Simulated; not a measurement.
Ti on a Mo site in MoSe2

These are results of DFT PBE, scalar-relativistic, plane waves, PAW, not measurements. Run with 420 eV cutoff, 2×2×2 k-mesh, shifted by half a step, Gaussian smearing of 0.01 eV, collinear spin.

Host crystal, relaxed:

```
Mo Se
1.0
     1.66048    0.95868    7.49575
    -1.66048    0.95868    7.49575
     0.00000   -1.91736    7.49575
Mo Se
1 2
Direct
  0.66678 0.66678 0.66678
  0.40765 0.40765 0.40765
  0.25924 0.25924 0.25924
```

Supercell of 39 atoms, rows in host cell vectors: 1 -2 2; 2 1 -2; -2 2 1. Atoms relax at the host's cell, keeping the symmetry that the supercell leaves at the site. The cell is small, so energies carry finite-size errors of tenths of an eV. The host's Kohn–Sham gap is 1.42 eV. Atoms are taken from and returned to the elements' standard states.

Defect: Ti on a Mo site at (0.667, 0.667, 0.667) of the host cell.

Problem. What is the formation energy of the neutral defect?

Solution. -0.16 eV.

Problem. Does the neutral defect carry a moment, and how do its surroundings relax?

Solution. It changes the cell's moment by 2.00 μB. The nearest neighbours before are 6 Se at 2.54 Å; after relaxation the atoms near the site are 6 Se at 2.56 Å; the largest move is 0.05 Å.

Run times: 5 of the runs behind this took 3.3 s to 12 min of wall time each (median 9.8 s), on 1 to 4 threads of Arm Neoverse V2 or Intel Xeon at 2.5 GHz (Skylake/Cascade Lake), where recorded. For example: PBE single point, 51 s on 4 threads; PBE relaxation, 12 min on 4 threads. Each time covers all that its run computed. Some machines were shared with other jobs. The program was a development build.
